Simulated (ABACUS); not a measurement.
# SrFeO3 (Pm-3m) in ABACUS: equation of state, part 2 of 2

ABACUS 3.10.1.

## 5. Equation of state, PBE, collinear spin, ferromagnetic start, 11.23 Å³/atom

INPUT reads:

```
INPUT_PARAMETERS
suffix              SrFeO3
calculation         scf
basis_type          pw
pseudo_dir          ./
symmetry            1
dft_functional      pbe
ecutwfc             90
pseudo_rcut         10
nspin               2
nbands              29
ks_solver           dav
smearing_method     fd
smearing_sigma      0.00367493
scf_thr             1e-08
scf_nmax            100
mixing_type         broyden
mixing_beta         0.4
cal_force           1
cal_stress          1
kpar                4
```

STRU reads:

```
ATOMIC_SPECIES
Sr 87.6200 Sr.upf
Fe 55.8450 Fe.upf
O 15.9990 O.upf

LATTICE_CONSTANT
1.8897261246

LATTICE_VECTORS
3.8288137933 0.0000000000 0.0000000000
0.0000000000 3.8288137933 0.0000000000
0.0000000000 0.0000000000 3.8288137933

ATOMIC_POSITIONS
Direct

Sr
0.0
1
0.0000000000 0.0000000000 0.0000000000 1 1 1 mag 0

Fe
0.0
1
0.5000000000 0.5000000000 0.5000000000 1 1 1 mag 3

O
0.0
3
0.5000000000 0.5000000000 0.0000000000 1 1 1 mag 0
0.5000000000 0.0000000000 0.5000000000 1 1 1 mag 0
0.0000000000 0.5000000000 0.5000000000 1 1 1 mag 0
```

KPT reads:

```
K_POINTS
0
Gamma
7 7 7 0 0 0
```

Potentials or basis: PseudoDojo NC SR 0.4.1 PBE standard, plane waves.

The run is started by

```bash
$ OMP_NUM_THREADS=1 mpirun -np 4 abacus > log
```

running log:

```text
ABACUS v3.10.1

               Atomic-orbital Based Ab-initio Computation at UStc

 ------------------------------------------------------------------------------------

 READING GENERAL INFORMATION
                           global_out_dir = OUT.SrFeO3/
                           global_in_card = INPUT
                               pseudo_dir = ./
                              orbital_dir =
                                    DSIZE = 4
                                    GSIZE = 1

 READING UNITCELL INFORMATION
                                    ntype = 3
                  lattice constant (Bohr) = 1.88973
[... 653 lines left out ...]
       2       -41.7275     0.00291545
       3       -41.7275     0.00291545
       4       -41.7275     0.00291545
       5       -21.8334     0.00291545
       6       -7.37522     0.00291545
[... 21 lines left out ...]
      28        17.4610    2.14020e-58
      29        19.0643    2.53800e-72

[... levels at 4 further k points ...]

------------------------------------------------------------------------------------------
 TOTAL-FORCE (eV/Angstrom)
------------------------------------------------------------------------------------------
                       Sr1         0.0000000000         0.0000000000         0.0000000000
                       Fe1         0.0000000000         0.0000000000         0.0000000000
                        O1         0.0000000000         0.0000000000         0.0000000000
                        O2         0.0000000000         0.0000000000         0.0000000000
                        O3         0.0000000000         0.0000000000         0.0000000000
------------------------------------------------------------------------------------------

----------------------------------------------------------------
 TOTAL-STRESS (KBAR)
----------------------------------------------------------------
        31.9619138062        -0.0000000000        -0.0000000000
         0.0000000000        31.9619138062        -0.0000000000
        -0.0000000000         0.0000000000        31.9619138062
----------------------------------------------------------------
 TOTAL-PRESSURE: 31.961914 KBAR

 --------------------------------------------
 !FINAL_ETOT_IS -5695.7652537382327864 eV
 --------------------------------------------
```

stdout:

```text
ABACUS v3.10.1

               Atomic-orbital Based Ab-initio Computation at UStc

%%%%%%%%%%%%%%%%%%%%%%%%%%%%%%%%%%%%%%%%%%%%%%%%%%%%%%%%%%%%%%%%%%%%%%%%%%%%%%%%%%%%%%%%%%%%%%%%%%%%%%%%%
 Warning: the number of valence electrons in pseudopotential > 2 for Sr: [Kr] 5s2
[... 40 lines left out ...]
 TOTAL-STRESS (KBAR)
----------------------------------------------------------------
        31.9619138062        -0.0000000000        -0.0000000000
         0.0000000000        31.9619138062        -0.0000000000
        -0.0000000000         0.0000000000        31.9619138062
----------------------------------------------------------------
 TOTAL-PRESSURE: 31.961914 KBAR
```

Results:

| Property | Result |
| --- | --- |
| Free energy | -5695.7653 eV |
| Pressure | 3.2 GPa |
| Band gap on the k mesh | none (metal or under the smearing width) |
| Net moment | 3.80 μB per cell |
| Absolute moment | 3.85 μB per cell |

Caveat: a cell with one magnetic atom can't hold antiferromagnetic order, which such compounds often take; semilocal functionals often make such compounds metallic where correlation or magnetic order opens a gap, which also shifts bond lengths.

## 6. Equation of state, PBE, collinear spin, ferromagnetic start, 11.45 Å³/atom (volume scaled by 1.02)

INPUT is that of step 5.

STRU, as its differences from that of step 5:

```diff
@@ -9,5 +9,5 @@
 LATTICE_VECTORS
-3.8288137933 0.0000000000 0.0000000000
-0.0000000000 3.8288137933 0.0000000000
-0.0000000000 0.0000000000 3.8288137933
+3.8541709150 0.0000000000 0.0000000000
+0.0000000000 3.8541709150 0.0000000000
+0.0000000000 0.0000000000 3.8541709150
```

KPT is that of step 5.

Potentials or basis: PseudoDojo NC SR 0.4.1 PBE standard, plane waves.

The run is started by

```bash
$ OMP_NUM_THREADS=1 mpirun -np 4 abacus > log
```

It converged, with:

| Item | Value |
| --- | --- |
| Free energy | -5695.7765 eV |
| Pressure | 0.0 GPa |
| Band gap on the k mesh | none (metal or under the smearing width) |
| Net moment | 3.82 μB per cell |
| Absolute moment | 3.87 μB per cell |

Caveat: a cell with one magnetic atom can't hold antiferromagnetic order, which such compounds often take; semilocal functionals often make such compounds metallic where correlation or magnetic order opens a gap, which also shifts bond lengths.

## 7. Equation of state, PBE, collinear spin, ferromagnetic start, 11.67 Å³/atom (volume scaled by 1.04)

INPUT is that of step 6.

STRU, as its differences from that of step 6:

```diff
@@ -9,5 +9,5 @@
 LATTICE_VECTORS
-3.8541709150 0.0000000000 0.0000000000
-0.0000000000 3.8541709150 0.0000000000
-0.0000000000 0.0000000000 3.8541709150
+3.8791987002 0.0000000000 0.0000000000
+0.0000000000 3.8791987002 0.0000000000
+0.0000000000 0.0000000000 3.8791987002
```

KPT is that of step 6.

The run is started by

```bash
$ OMP_NUM_THREADS=1 mpirun -np 4 abacus > log
```

Results (log left out):

| Property | Result |
| --- | --- |
| Free energy | -5695.7664 eV |
| Pressure | -2.9 GPa |
| Band gap on the k mesh | none (metal or under the smearing width) |
| Net moment | 3.83 μB per cell |
| Absolute moment | 3.89 μB per cell |

Caveat: a cell with one magnetic atom can't hold antiferromagnetic order, which such compounds often take; semilocal functionals often make such compounds metallic where correlation or magnetic order opens a gap, which also shifts bond lengths.

## 8. Equation of state, PBE, collinear spin, ferromagnetic start, 11.90 Å³/atom (volume scaled by 1.06)

INPUT is that of step 7.

STRU, as its differences from that of step 7:

```diff
@@ -9,5 +9,5 @@
 LATTICE_VECTORS
-3.8791987002 0.0000000000 0.0000000000
-0.0000000000 3.8791987002 0.0000000000
-0.0000000000 0.0000000000 3.8791987002
+3.9039076383 0.0000000000 0.0000000000
+0.0000000000 3.9039076383 0.0000000000
+0.0000000000 0.0000000000 3.9039076383
```

KPT is that of step 7.

The run is started by

```bash
$ OMP_NUM_THREADS=1 mpirun -np 4 abacus > log
```

It converged, with:

| Property | Result |
| --- | --- |
| Free energy | -5695.7373 eV |
| Pressure | -5.4 GPa |
| Band gap on the k mesh | none (metal or under the smearing width) |
| Net moment | 3.85 μB per cell |
| Absolute moment | 3.92 μB per cell |

Caveat: a cell with one magnetic atom can't hold antiferromagnetic order, which such compounds often take; semilocal functionals often make such compounds metallic where correlation or magnetic order opens a gap, which also shifts bond lengths.

## 9. Equation of state, PBE, collinear spin, ferromagnetic start

Potentials or basis: PseudoDojo NC SR 0.4.1 PBE standard, plane waves.

No new run: the results of the series are fitted here.

Results:

```yaml
Equilibrium_volume: "11.47 Å³/atom (rough: see the caveat)"
Bulk_modulus: 156 GPa (rough)
```

Energy against volume, from the lowest point:
```
volume (Å³/atom)  energy (meV/atom)
          10.552              34.59
          10.777              20.10
          11.001               9.11
          11.226               2.25
          11.450               0.00
          11.675               2.02
          11.899               7.83
```

Caveat: the fit is doubtful: noisy points or a state that changes with volume.
